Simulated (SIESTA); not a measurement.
The system is TiRh.

```xyz
2
Lattice="2.9880 0.0000 0.0000 0.0000 2.9880 0.0000 0.0000 0.0000 3.3500" Properties=species:S:1:pos:R:3 pbc="T T T"
Rh    0.0000    0.0000    0.0000
Ti    1.4940    1.4940    1.6750
```

Program: SIESTA 5.4.2. Alike in all runs: task band structure; level PBEsol; no spin polarisation; cell as given; k mesh 9 × 9 × 8; smearing fermi-dirac 0.05 eV; grid cutoff 800 Ry; energy shift 0.003 Ry.

Task: Order these runs on this cell by their pressure, lowest first.
A. potentials or basis PseudoDojo 0.4 standard (PBEsol files), DZ (energy shift 0.003 Ry; two zetas on semicore shells)
B. potentials or basis PseudoDojo 0.4 standard (PBEsol files), SZ (energy shift 0.003 Ry)
C. potentials or basis PseudoDojo 0.4 standard (PBEsol files), SZP (energy shift 0.003 Ry)

Result: A (-7.7 GPa), B (-5.3 GPa), C (-2.4 GPa).

Caveats: the basis of atomic orbitals isn't converged, which shifts pressures, moduli and gaps; the basis has no polarisation orbitals (some runs).

Runs at the PBE level aren't shown here.

Cost: 3 timed runs behind this (PBEsol band structure; inputs of 2 atoms) took 24 to 67 s of wall time each, on one thread of Arm Neoverse V1. Launch command: `siesta TiRh.fdf > TiRh.out 2>&1`. The hosts were shared with other jobs.
